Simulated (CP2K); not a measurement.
# YN under changes of volume

One of the cells (18.567 Å³/atom); the others are scaled copies at fixed shape and fractional positions:

```
CELL_PARAMETERS angstrom
3.74483 0.00000 0.00000
1.87241 3.24312 0.00000
1.87241 1.08104 3.05764
ATOMIC_POSITIONS crystal
Y 0.00000 0.00000 0.00000
N 0.25000 0.25000 0.25000
```

The cell comes from a database or a generator and needn't be the stable form of this composition.

| Property | Result |
| --- | --- |
| Program | CP2K 2026.2 |
| Functional | r2SCAN |
| Potentials or basis | POTENTIAL_UZH Y GTH-SCAN-q11, N GTH-SCAN-q5; TZVP-MOLOPT-SCAN-GTH basis |
| Density cutoff | 9184 eV |
| k mesh | 9 × 9 × 9 |
| Occupations | fermi-dirac, width 0.1 eV |
| Spin | no spin polarisation |

| volume (Å³/atom) | energy over the lowest point (meV/atom) | pressure (GPa) | gap on the mesh (eV) |
| --- | --- | --- | --- |
| 17.453 | ? | ? | ? |
| 17.825 | 4.83 | 3.4 | 2.69 |
| 18.196 | 0.00 | 0.8 | 2.65 |
| 18.567 | 0.80 | -1.5 | 2.60 |
| 18.939 | 6.70 | -3.6 | 2.54 |
| 19.310 | 17.23 | -5.5 | 2.49 |

Problem. What does the run at 17.453 Å³/atom give?

Solution. Energy over the lowest point 15.85 meV/atom; pressure 6.2 GPa; gap on the mesh 2.70 eV.

Worked out: A Birch-Murnaghan fit of order 3 (a polynomial in V^(-2/3)) to the other rows has its minimum at 18.33 Å³/atom with B0 = V·E''(V) = 116 GPa and B' = 3.8. It gives 15.89 meV/atom at 17.453 Å³/atom, against the run's 15.85, and -dE/dV = 6.2 GPa, against 6.2. A straight line through the other rows of the gap, of slope -2.55 eV per unit of ln V, extrapolates to 2.75 eV, against the run's 2.70.

Energies are extrapolated to zero smearing.

Caveats: an odd mesh through Γ misses points on the zone boundary, where band edges often lie; the basis of atomic orbitals isn't converged, which shifts pressures, moduli and gaps. Spin-orbit coupling on Y is left out.

Run times: 6 timed runs behind this (r2SCAN single point; inputs of 2 atoms) took 6.5 to 9.3 min of wall time each (median 7.9 min), on one thread of Intel Xeon Platinum 8259CL (Skylake/Cascade Lake). Launch command: `OMP_NUM_THREADS=1 cp2k.psmp -i yn_eos.inp -o yn_eos.out`. The hosts were shared with other jobs, which can slow a run.
